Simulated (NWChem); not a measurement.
# SbAs (P1) in NWChem: convergence with k mesh

Aim: find how far k mesh must go before the results for SbAs settle, at PBE. This setting moves, with any that are tied to it; all else stays.

All numbers are computed with NWChem 7.3.0; they aren't measurements. Logs are shortened: lines on timing, memory, paths and dates and some standing lists are left out, and cuts for length are marked.

## 1. The cell of the first run

The typed cell holds 2 atoms: a = 4.396 Å, b = 4.396 Å, c = 4.396 Å, α = 55.09°, β = 55.09°, γ = 55.09°.

The cell is a database's computed one.

The cell isn't the ideal one: atoms moved at random.

## 2. With k mesh 1 × 1 × 1

Contents of sbas.nw:

```
start sbas
title "SbAs converge"
memory 1800 mb
geometry units angstrom nocenter noautosym noautoz print
  system crystal
    lattice_vectors
         2.0327141219    1.1735880455    3.7165943000
        -2.0327141219    1.1735880455    3.7165943000
         0.0000000000   -2.3471760909    3.7165943000
  end
  Sb -0.2267940000 -0.2519450000 -0.2146080000
  As  0.2250540000  0.2338250000  0.2283290000
end
nwpw
  simulation_cell
    ngrid 30 30 30
  end
  xc pbe96
  cutoff 20.0
  ewald_ncut 8
  ewald_rcut 3.0
  pseudopotentials
    As library TM
    Sb library TM
  end
  monkhorst-pack 1 1 1
  smear 0.0018375 fermi orbitals 5
  scf pulay alpha 0.5 iterations 5 outer_iterations 1
  loop 10 10
  tolerances 1e-08 1e-08
end
set includestress .true.
task band gradient
```

Potentials or basis: NWChem's TM library (Troullier-Martins).

Launch:

```
nwchem sbas.nw > sbas.out
```

sbas.out:

```text
Northwest Computational Chemistry Package (NWChem) 7.3.0
             --------------------------------------------------------

                                NWChem Input Module
                                -------------------

                                   SbAs converge
                                   -------------

                             Geometry "geometry" -> ""
                             -------------------------

 Output coordinates in angstroms (scale by  1.889725989 to convert to a.u.)

  No.       Tag          Charge          X              Y              Z
 ---- ---------------- ---------- -------------- -------------- --------------
    1 Sb                  51.0000     0.05112479    -0.05811960     8.57289339
    2 As                  33.0000    -0.01782894     0.00260654     2.55407334

      Lattice Parameters
      ------------------

      lattice vectors in angstroms (scale by  1.889725989 to convert to a.u.)

      a1=<   2.033   1.174   3.717 >
      a2=<  -2.033   1.174   3.717 >
      a3=<   0.000  -2.347   3.717 >
      a=       4.396 b=      4.396 c=       4.396
      alpha=  55.088 beta=  55.088 gamma=  55.088
      omega=    53.2

      reciprocal lattice vectors in a.u.

      b1=<   0.818   0.472   0.298 >
      b2=<  -0.818   0.472   0.298 >
      b3=<   0.000  -0.944   0.298 >

      Atomic Mass
      -----------

      Sb               120.903800
      As                74.921600

          **********************************************************
          *                                                        *
          *                   NWPW BAND Calculation                *
          *                                                        *
          *  [(bundled Grassmann/Stiefel manifold implementation)] *
          *                                                        *
          *         [ NorthWest Chemistry implementation ]         *
          *                                                        *
          *                version #1.10   01/31/03                *
          *                                                        *
          *  A pseudopotential plane-wave band structure program   *
          *  with Brillouin zone sampling for optimizing crystals, *
          *                                                        *
          **********************************************************
          ================ input data ========================
 Generating 1d pseudopotential for Sb

 Generated formatted_filename: ./Sb.cpp
 Generating 1d pseudopotential for As

 Generated formatted_filename: ./As.cpp
 random planewave guess, initial psi:sbas.movecs
-   spin, nalpha, nbeta: 1   10    0

 input psi filename:./sbas.movecs

 options:
      boundary conditions  = periodic    (version3)
      electron spin        = restricted
      exchange-correlation = PBE96 (White and Bird) parameterization

 elements involved in the cluster:
      1: Sb  core charge: 5.0  lmax=1
             comment    : Troullier-Martins pseudopotential
             pseudpotential type            :   0
             highest angular component      :   1
             local potential used           :   0
             number of non-local projections:   3
             semicore corrections included  :  1.800 (radius)  3.424 (charge)
             cutoff =   2.076   2.324
      2: As  core charge: 5.0  lmax=1
             comment    : Troullier-Martins pseudopotential
             pseudpotential type            :   0
             highest angular component      :   1
             local potential used           :   1
             number of non-local projections:   1
             semicore corrections included  :  1.390 (radius)  2.555 (charge)
             cutoff =   2.531   2.531

 total charge:   0.000

 atomic composition:
     Sb  :  1     As  :  1

 number of electrons: spin up=    5.00  spin down=    5.00 (Fourier space)
 number of orbitals:  spin up=      10  spin down=      10 (Fourier space)

 supercell:
      lattice:    a1=<   3.841   2.218   7.023 >
                  a2=<  -3.841   2.218   7.023 >
                  a3=<   0.000  -4.436   7.023 >
      reciprocal: b1=<   0.818   0.472   0.298 >
                  b2=<  -0.818   0.472   0.298 >
                  b3=<   0.000  -0.944   0.298 >
      lattice:    a=       8.307 b=      8.307 c=       8.307
                  alpha=  55.088 beta=  55.088 gamma=  55.088
                  omega=       359.0

      Ewald summation: cut radius=    3.00  and  8
                       Madelung Wigner-Seitz=    1.78813264 (alpha=    2.88245542 rs= 4.40891875)

 brillouin zone:
      number of zone points:     1 (reduced from 1 zone points without symmetry)
      weight=   1.000  ks=<   0.000   0.000   0.000 >, k=<   0.000   0.000   0.000>

 computational grids:
      density     cutoff= 40.000  fft=  30x  30x  30(     4303 waves     4303 per task)
      wavefnc   1 cutoff= 20.000  fft=  30x  30x  30(     1569 waves     1569 per task)

 technical parameters:
      time step=      5.80     fictitious mass=  400000.0
      tolerance=0.100E-07 (energy)   0.100E-07 (density)
      maximum iterations =       100 (   10 inner     10 outer )

 Kohn-Sham scf parameters:
      Kohn-Sham algorithm  = conjugate gradient
      Kohn-Sham iterations =   5 (  1 outer)
      scf algorithm        = Johnson-Pulay mixing (15 histories)
      scf mixing type      = density
      scf mixing parameter = 0.5000
      Kerker damping       = 0.0000

 fractional smearing parameters:
      smearing algorithm   = Fermi-Dirac
      smearing parameter   = 0.184E-02 (  580.2 K)
      mixing parameter     = 1.0000

= energy calculation =

          ============ scf minimization (density) ============
    iter.           Energy         DeltaE       DeltaRho        DeltaV
    ---------------------------------------------------------------------
       1   -0.1343192179E+02   -0.22360E+01    0.92488E-01    0.92488E-01
       2   -0.1424644597E+02   -0.81452E+00    0.15217E-01    0.18383E-01
       3   -0.1437264432E+02   -0.12620E+00    0.68387E-02    0.34490E-02
       4   -0.1438441274E+02   -0.11768E-01    0.62234E-03    0.31369E-03
       5   -0.1438571645E+02   -0.13037E-02    0.10253E-03    0.50842E-04
       6   -0.1438599419E+02   -0.27773E-03    0.77724E-05    0.58778E-05
       7   -0.1438604742E+02   -0.53232E-04    0.13715E-05    0.68341E-06
       8   -0.1438605469E+02   -0.72662E-05    0.19449E-06    0.17535E-06
       9   -0.1438605599E+02   -0.13004E-05    0.56848E-07    0.37946E-07
      10   -0.1438605636E+02   -0.37336E-06    0.10355E-07    0.62807E-08
      11   -0.1438605640E+02   -0.38858E-07    0.76799E-09    0.72018E-09
      12   -0.1438605641E+02   -0.10423E-07    0.18482E-09    0.46511E-10
      13   -0.1438605641E+02   -0.32761E-08    0.25941E-10    0.79058E-11
    - Writing fractional density.
      Filename:./sbas.rho
  *** tolerance ok.    iteration terminated.

          =============  summary of results  =================

 number of electrons: spin up=    5.00000  down=    5.00000 (real space)

 total     energy    :  -0.1438605641E+02 (   -0.71930E+01/ion)
 total orbital energy:   0.8986240226E+00
 hartree   energy    :   0.9611828882E+00
 exc-corr  energy    :  -0.6351755392E+01
 ion-ion   energy    :  -0.1245270453E+02 (   -0.62264E+01/ion)
 smearing  energy    :   0.0000000000E+00

 K.S. kinetic energy :   0.4343678689E+01
 K.S. V_l  energy    :  -0.1163398696E+01
 K.S. V_nl energy    :   0.2769409247E+00
 K.S. V_Hart energy  :   0.1922365776E+01
 K.S. V_xc energy    :  -0.4480962305E+01
 K.S. V_so energy    :   0.0000000000E+00
 Virial Coefficient  :  -0.7931190464E+00

 Fermi energy =     0.2686107E+00 (   7.309eV)

 Brillouin zone point:      1
    weight=  1.000000
    k     =<   0.000   0.000   0.000> . <b1,b2,b3>
          =<   0.000   0.000   0.000>

 orbital energies:
     0.3740689E+00 (  10.179eV) occ=0.000
     0.3524373E+00 (   9.590eV) occ=0.000
     0.3253902E+00 (   8.854eV) occ=0.000
     0.2131145E+00 (   5.799eV) occ=1.000
     0.2014800E+00 (   5.483eV) occ=1.000
     0.1817221E+00 (   4.945eV) occ=1.000
     0.7598262E-01 (   2.068eV) occ=1.000
    -0.2229852E+00 (  -6.068eV) occ=1.000

 Total BAND energy   :  -0.1438605641E+02

========================
= Gradient calculation =
========================

Translation force removed: (   -0.00269    0.00213   -0.00490)

          =============  Ion Gradients =================
 Ion Forces:
        1 Sb   (   -0.00874    0.00694   -0.01603 )
        2 As   (    0.01410   -0.01120    0.02587 )
        C.O.M. (   -0.00000    0.00000    0.00000 )
          ===============================================
          |F|       =   0.370827E-01
          |F|/nion  =   0.185414E-01
          max|Fatom|=   0.315212E-01 (   1.621eV/Angstrom)

 Generated formatted_stress_filename: ./Sb.cpp2

 Generated formatted_stress_filename: ./As.cpp2

======================
= Stress calculation =
======================

          ============= total gradient ==============
      S =  (   -0.06075    0.06018   -0.00566 )
           (   -0.02715   -0.03336    0.06559 )
           (   -0.03336   -0.02195   -0.03569 )
          ===================================================
          |S|      = 0.12793E+00

       dE/da     =    -0.06355
       dE/db     =    -0.05530
       dE/dc     =    -0.06520
       dE/dalpha =    -0.22477
       dE/dbeta  =    -0.14133
       dE/dgamma =    -0.24241

 output psi filename:./sbas.movecs
```

It took 8.7 s on 1 thread of Intel Xeon Platinum 8488C (Sapphire Rapids), shared host; peak memory 0.11 GiB.

Results:

```
Free energy            : -391.4645 eV
Pressure               : 41.8 GPa
Largest force          : 1.313 eV/Å
Band gap on the k mesh : 3.06 eV, direct
```

## 3. With k mesh 2 × 2 × 2

sbas.nw: that of step 2 with these lines changed.

```diff
@@ -25,3 +25,12 @@
   end
-  monkhorst-pack 1 1 1
+  brillouin_zone
+    kvector 0.0000000000 0.0000000000 0.0000000000 0.1250000000
+    kvector 0.0000000000 0.0000000000 0.5000000000 0.1250000000
+    kvector 0.0000000000 0.5000000000 0.0000000000 0.1250000000
+    kvector 0.0000000000 0.5000000000 0.5000000000 0.1250000000
+    kvector 0.5000000000 0.0000000000 0.0000000000 0.1250000000
+    kvector 0.5000000000 0.0000000000 0.5000000000 0.1250000000
+    kvector 0.5000000000 0.5000000000 0.0000000000 0.1250000000
+    kvector 0.5000000000 0.5000000000 0.5000000000 0.1250000000
+  end
   smear 0.0018375 fermi orbitals 5
```

Potentials or basis: NWChem's TM library (Troullier-Martins).

Launch:

```
nwchem sbas.nw > sbas.out
```

It took 39 s on 1 thread of Intel Xeon Platinum 8488C (Sapphire Rapids), shared host; peak memory 0.15 GiB.

Results:

| Property | Result |
| --- | --- |
| Free energy | -398.9914 eV |
| Pressure | -2.7 GPa |
| Largest force | 1.864 eV/Å |
| Band gap on the k mesh | none (metal or under the smearing width) |

## 4. With k mesh 3 × 3 × 3

Contents of sbas.nw:

```
start sbas
title "SbAs converge"
memory 1800 mb
geometry units angstrom nocenter noautosym noautoz print
  system crystal
    lattice_vectors
         2.0327141219    1.1735880455    3.7165943000
        -2.0327141219    1.1735880455    3.7165943000
         0.0000000000   -2.3471760909    3.7165943000
  end
  Sb -0.2267940000 -0.2519450000 -0.2146080000
  As  0.2250540000  0.2338250000  0.2283290000
end
nwpw
  simulation_cell
    ngrid 30 30 30
  end
  xc pbe96
  cutoff 20.0
  ewald_ncut 8
  ewald_rcut 3.0
  pseudopotentials
    As library TM
    Sb library TM
  end
  monkhorst-pack 3 3 3
  smear 0.0018375 fermi orbitals 5
  scf pulay alpha 0.5 iterations 5 outer_iterations 1
  loop 10 10
  tolerances 1e-08 1e-08
end
set includestress .true.
task band gradient
```

Launch:

```
nwchem sbas.nw > sbas.out
```

Run time: 63 s. Hardware: 1 thread of Intel Xeon Platinum 8488C (Sapphire Rapids), shared host; peak memory 0.18 GiB.

Results:

```
Free energy            : -400.7556 eV
Pressure               : -7.7 GPa
Largest force          : 0.697 eV/Å
Band gap on the k mesh : 1.22 eV, indirect (least direct gap 1.53 eV)
```

## 5. With k mesh 4 × 4 × 4

sbas.nw: that of step 4 with these lines changed.

```diff
@@ -25,3 +25,40 @@
   end
-  monkhorst-pack 3 3 3
+  brillouin_zone
+    kvector 0.0000000000 0.0000000000 0.0000000000 0.0156250000
+    kvector 0.0000000000 0.0000000000 0.2500000000 0.0312500000
+    kvector 0.0000000000 0.0000000000 0.5000000000 0.0156250000
+    kvector 0.0000000000 0.2500000000 0.0000000000 0.0312500000
+    kvector 0.0000000000 0.2500000000 0.2500000000 0.0312500000
+    kvector 0.0000000000 0.2500000000 0.5000000000 0.0312500000
+    kvector 0.0000000000 0.2500000000 -0.2500000000 0.0312500000
+    kvector 0.0000000000 0.5000000000 0.0000000000 0.0156250000
+    kvector 0.0000000000 0.5000000000 0.2500000000 0.0312500000
+    kvector 0.0000000000 0.5000000000 0.5000000000 0.0156250000
+    kvector 0.2500000000 0.0000000000 0.0000000000 0.0312500000
+    kvector 0.2500000000 0.0000000000 0.2500000000 0.0312500000
+    kvector 0.2500000000 0.0000000000 0.5000000000 0.0312500000
+    kvector 0.2500000000 0.0000000000 -0.2500000000 0.0312500000
+    kvector 0.2500000000 0.2500000000 0.0000000000 0.0312500000
+    kvector 0.2500000000 0.2500000000 0.2500000000 0.0312500000
+    kvector 0.2500000000 0.2500000000 0.5000000000 0.0312500000
+    kvector 0.2500000000 0.2500000000 -0.2500000000 0.0312500000
+    kvector 0.2500000000 0.5000000000 0.0000000000 0.0312500000
+    kvector 0.2500000000 0.5000000000 0.2500000000 0.0312500000
+    kvector 0.2500000000 0.5000000000 0.5000000000 0.0312500000
+    kvector 0.2500000000 0.5000000000 -0.2500000000 0.0312500000
+    kvector 0.2500000000 -0.2500000000 0.0000000000 0.0312500000
+    kvector 0.2500000000 -0.2500000000 0.2500000000 0.0312500000
+    kvector 0.2500000000 -0.2500000000 0.5000000000 0.0312500000
+    kvector 0.2500000000 -0.2500000000 -0.2500000000 0.0312500000
+    kvector 0.5000000000 0.0000000000 0.0000000000 0.0156250000
+    kvector 0.5000000000 0.0000000000 0.2500000000 0.0312500000
+    kvector 0.5000000000 0.0000000000 0.5000000000 0.0156250000
+    kvector 0.5000000000 0.2500000000 0.0000000000 0.0312500000
+    kvector 0.5000000000 0.2500000000 0.2500000000 0.0312500000
+    kvector 0.5000000000 0.2500000000 0.5000000000 0.0312500000
+    kvector 0.5000000000 0.2500000000 -0.2500000000 0.0312500000
+    kvector 0.5000000000 0.5000000000 0.0000000000 0.0156250000
+    kvector 0.5000000000 0.5000000000 0.2500000000 0.0312500000
+    kvector 0.5000000000 0.5000000000 0.5000000000 0.0156250000
+  end
   smear 0.0018375 fermi orbitals 5
```

Launch:

```
nwchem sbas.nw > sbas.out
```

Run time: 2.8 min. Hardware: 1 thread of Intel Xeon Platinum 8488C (Sapphire Rapids), shared host; peak memory 0.3 GiB.

What came out:

- Free energy: -400.6886 eV
- Pressure: -8.3 GPa
- Largest force: 0.618 eV/Å
- Band gap on the k mesh: 0.24 eV, indirect (least direct gap 0.32 eV)

## 6. With k mesh 5 × 5 × 5

Contents of sbas.nw:

```
start sbas
title "SbAs converge"
memory 1800 mb
geometry units angstrom nocenter noautosym noautoz print
  system crystal
    lattice_vectors
         2.0327141219    1.1735880455    3.7165943000
        -2.0327141219    1.1735880455    3.7165943000
         0.0000000000   -2.3471760909    3.7165943000
  end
  Sb -0.2267940000 -0.2519450000 -0.2146080000
  As  0.2250540000  0.2338250000  0.2283290000
end
nwpw
  simulation_cell
    ngrid 30 30 30
  end
  xc pbe96
  cutoff 20.0
  ewald_ncut 8
  ewald_rcut 3.0
  pseudopotentials
    As library TM
    Sb library TM
  end
  monkhorst-pack 5 5 5
  smear 0.0018375 fermi orbitals 5
  scf pulay alpha 0.5 iterations 5 outer_iterations 1
  loop 10 10
  tolerances 1e-08 1e-08
end
set includestress .true.
task band gradient
```

Potentials or basis: NWChem's TM library (Troullier-Martins).

Launch:

```
nwchem sbas.nw > sbas.out
```

It took 5 min on 1 thread of Intel Xeon Platinum 8488C (Sapphire Rapids), shared host; peak memory 0.46 GiB.

Results:

- Free energy: -400.6518 eV
- Pressure: -8.2 GPa
- Largest force: 0.541 eV/Å
- Band gap on the k mesh: none (metal or under the smearing width)

## 7. With k mesh 6 × 6 × 6

Contents of sbas.nw:

```
start sbas
title "SbAs converge"
memory 1800 mb
geometry units angstrom nocenter noautosym noautoz print
  system crystal
    lattice_vectors
         2.0327141219    1.1735880455    3.7165943000
        -2.0327141219    1.1735880455    3.7165943000
         0.0000000000   -2.3471760909    3.7165943000
  end
  Sb -0.2267940000 -0.2519450000 -0.2146080000
  As  0.2250540000  0.2338250000  0.2283290000
end
nwpw
  simulation_cell
    ngrid 30 30 30
  end
  xc pbe96
  cutoff 20.0
  ewald_ncut 8
  ewald_rcut 3.0
  pseudopotentials
    As library TM
    Sb library TM
  end
  brillouin_zone
    kvector 0.0000000000 0.0000000000 0.0000000000 0.0046296296
    kvector 0.0000000000 0.0000000000 0.1666666667 0.0092592593
    kvector 0.0000000000 0.0000000000 0.3333333333 0.0092592593
    kvector 0.0000000000 0.0000000000 0.5000000000 0.0046296296
    kvector 0.0000000000 0.1666666667 0.0000000000 0.0092592593
    kvector 0.0000000000 0.1666666667 0.1666666667 0.0092592593
[... 104 lines left out ...]
    kvector 0.5000000000 0.5000000000 0.3333333333 0.0092592593
    kvector 0.5000000000 0.5000000000 0.5000000000 0.0046296296
  end
  smear 0.0018375 fermi orbitals 5
  scf pulay alpha 0.5 iterations 5 outer_iterations 1
  loop 10 10
  tolerances 1e-08 1e-08
end
set includestress .true.
task band gradient
```

Launch:

```
nwchem sbas.nw > sbas.out
```

It took 9.4 min on 1 thread of Intel Xeon Platinum 8488C (Sapphire Rapids), shared host; peak memory 0.74 GiB.

What came out:

```
Free energy   : -400.6375 eV
Pressure      : -8.0 GPa
Largest force : 0.520 eV/Å
```

## 8. The series at a glance

```csv
k mesh,"energy less the tightest run, at zero smearing (meV/atom)",pressure (GPa),largest force (eV/Å),SCF cycles,CPU time (s),peak memory (GiB)
1 × 1 × 1,4585.94,41.76,1.313,13,8.7,0.11
2 × 2 × 2,830.24,-2.72,1.864,13,39,0.15
3 × 3 × 3,-59.58,-7.75,0.697,11,63,0.18
4 × 4 × 4,-25.68,-8.33,0.618,11,170,0.3
5 × 5 × 5,-6.43,-8.18,0.541,12,300,0.46
6 × 6 × 6,0.00,-8.01,0.520,11,560,0.74
```

Not settled before the last step: the energy (to 1 meV/atom), the pressure (to 0.1 GPa), the largest force (to 0.005 eV/Å). Meshes of other sizes hit other points, so gaps and Fermi surfaces needn't settle smoothly. The tightest run that finished is the yardstick and may itself not be fully converged.

Caveats: potentials of this library can shift pressures by several GPa and gaps by up to half an eV, enough to turn an indirect gap into a direct one.
